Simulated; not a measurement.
A plane-wave DFT run (scalar-relativistic PAW potentials unless the input names others): input and command.

```yaml
crystal:
  lattice:
    - [11.7, 0.0, 0.0]
    - [0.0, 13.1, 0.0]
    - [0.0, 0.0, 2.5598812867]
  atoms:
    - { symbol: Rh, position: [0.5, 0.5, 0.0] }
    - { symbol: Rh, position: [0.3969781775, 0.6466346462, 0.5] }
    - { symbol: Rh, position: [0.3969781775, 0.3533653538, 0.5] }
    - { symbol: Rh, position: [0.6030218225, 0.6466346462, 0.5] }
    - { symbol: Rh, position: [0.6030218225, 0.3533653538, 0.5] }
basis:
  ecutwfc: 420
kpoints:
  mp_grid: { grid: [1, 1, 20], kspacing: 0.3 }
hamiltonian:
  xc: pbe
scf:
  occupations: { method: gaussian, width: 0.05 }
  max_iter: 60
output:
  forces: true
  eigenvalues: true
  stress: true
```

```bash
dft run input.yaml --threads 4 --pin off --max-ram 11264MiB --backend cpu --events-out ev --progress --plain --runs-dir out
```

Q: Will this input run?

A: The program refuses it, because of a mesh typed together with a spacing (kpoints.mp_grid.kspacing: not typed → 0.3). Without that key it is accepted.

Abridged log:
```
Error: invalid value for `kpoints.mp_grid.kspacing`: mutually exclusive with `grid` — set one or the other
```